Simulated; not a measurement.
# ZnO (zincite): further runs on the relaxed cell

The task here is to estimate one member of a computed series from the others.

Computed with an electronic-structure code (DFT PBE, scalar-relativistic, plane waves, PAW, unless a step's input says otherwise).

1 further run of the same task is left out (set aside as unsound or not needed).

## Starting point

Symmetry: P6_3mc, No. 186, hexagonal system. Conventional cell: a = 3.279 Å, b = 3.279 Å, c = 5.293 Å, α = 90.00°, β = 90.00°, γ = 120.00°. Around Zn (site symmetry 3m) lie 4 O at 2.00 to 2.01 Å. O (site symmetry 3m) is surrounded by 4 Zn at 2.00 to 2.01 Å.

Structure file:

```cif
data_structure
_symmetry_space_group_name_H-M 'P 1'
_symmetry_Int_Tables_number 1
_cell_length_a 3.2795
_cell_length_b 3.2795
_cell_length_c 5.2933
_cell_angle_alpha 90.000
_cell_angle_beta 90.000
_cell_angle_gamma 120.000
_cell_volume 49.30
loop_
_atom_site_label
_atom_site_type_symbol
_atom_site_fract_x
_atom_site_fract_y
_atom_site_fract_z
_atom_site_occupancy
Zn1 Zn 0.33333 0.66667 0.49997 1
Zn2 Zn 0.66667 0.33333 0.99997 1
O1 O 0.66667 0.33333 0.37904 1
O2 O 0.33333 0.66667 0.87904 1
```

This cell was relaxed beforehand with the same method: volume 12.33 Å³/atom, gap on the mesh 0.74 eV.

Set-up of the first run:

The input, input.yaml:

```yaml
crystal:
  lattice:
    - [3.2794860218, 0.0, 0.0]
    - [-1.6397430109, 2.8401182063, 0.0]
    - [0.0, 0.0, 5.2932739833]
  atoms:
    - { symbol: Zn, position: [0.3333333333, 0.6666666667, 0.4999685891] }
    - { symbol: Zn, position: [0.6666666667, 0.3333333333, -3.14109e-05] }
    - { symbol: O, position: [0.6666666667, 0.3333333333, 0.3790414109] }
    - { symbol: O, position: [0.3333333333, 0.6666666667, 0.8790414109] }
basis:
  ecutwfc: 420
kpoints:
  mp_grid: { grid: [9, 9, 6] }
  band_path:
    path:
      - [[0.0, 0.0, 0.0], [0.5, 0.0, 0.0], [0.33333333, 0.33333333, 0.0], [0.0, 0.0, 0.0], [0.0, 0.0, 0.5], [0.5, 0.0, 0.5], [0.33333333, 0.33333333, 0.5], [0.0, 0.0, 0.5]]
      - [[0.5, 0.0, 0.5], [0.5, 0.0, 0.0]]
      - [[0.33333333, 0.33333333, 0.5], [0.33333333, 0.33333333, 0.0]]
    npoints: 14
hamiltonian:
  xc: pbe
scf:
  occupations: { method: gaussian, width: 0.02 }
  n_extra_bands: 10
output:
  forces: true
  stress: true
  eigenvalues: true
  populations: true
  dos: { projected: true, de: 0.02, nscf_kmesh: { grid: [14, 14, 9] } }
  bader: true
  write_density: true
  write_potential: true
  elf: true
  volumetric_format: npy
```

Command:

```bash
> dft run input.yaml --threads 2 --pin off --max-ram 5120MiB --backend cpu --events-out ev --progress --plain --runs-dir out
```

Steps of the session up to this table: Bands, states and charges; Relaxing with PBEsol; Relaxing with LDA; The cell under PBE+D3(BJ).

One of the session's tables, all rows but one given; the rest of the session is left out.

```
functional  a (Å)  b (Å)  c (Å)  volume (Å³/atom)  gap on the mesh (eV)
       PBE  3.279  3.279  5.293             12.33                  0.74
    PBEsol  3.231  3.231  5.213             11.78                  0.70
       LDA      ?      ?      ?                 ?                     ?
PBE+D3(BJ)  3.255  3.255  5.257             12.06                  0.78
```

**Question.** Estimate the row for LDA.

**Answer.** a (Å): 3.187; b (Å): 3.187; c (Å): 5.153; volume (Å³/atom): 11.33; gap on the mesh (eV): 0.80. In the column «a (Å)» it is the lowest.

To keep in mind: It is a Kohn-Sham gap, without temperature or zero-point motion. PBEsol comes nearest to the reported cell (-1.0 %), which holds thermal expansion that these runs lack.

Wall times with 4 atoms in the input, where recorded: PBEsol cell relaxation, 16 s; PBE+D3(BJ) cell relaxation, 18 s; LDA cell relaxation, 20 s; PBE single point, 26 s; PBE cell relaxation, 32 s. They ran on 2 threads of Intel Xeon 6975P-C (Granite Rapids) or Intel Xeon Platinum 8488C (Sapphire Rapids). This isn't a like-for-like benchmark. The hosts were shared with other jobs. The program was a development build.
